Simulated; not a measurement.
SrCd: equation of state with PBE

The system is SrCd.

```
Cd Sr
1.0
     4.00300    0.00000    0.00000
     0.00000    4.00300    0.00000
     0.00000    0.00000    4.00300
Cd Sr
1 1
Direct
  0.00000 0.00000 0.00000
  0.50000 0.50000 0.50000
```

| Property | Result |
| --- | --- |
| Program | unnamed code |
| Task | equation of state |
| Functional | PBE |
| Potentials or basis | built-in PAW |
| Cutoff | 420 eV |
| Density cutoff | 1680 eV |
| k mesh | 7 × 7 × 7 |
| Occupations | fermi-dirac, width 0.05 eV |
| Spin | no spin polarisation |

The equilibrium volume is 33.97 Å³/atom (rough: see the caveat) and the bulk modulus is 25 GPa (rough).

Energy against volume, from the lowest point:
| volume (Å³/atom) | energy (meV/atom) |
| --- | --- |
| 30.148 | 40.51 |
| 30.789 | 27.06 |
| 31.431 | 16.64 |
| 32.072 | 8.98 |
| 32.713 | 3.80 |
| 33.355 | 0.88 |
| 33.996 | 0.00 |

All runs of the series together: 6.7 s on 2 threads of Arm Neoverse V1, on a shared host.

Caveat: the minimum lies near or beyond the end of the volumes run.
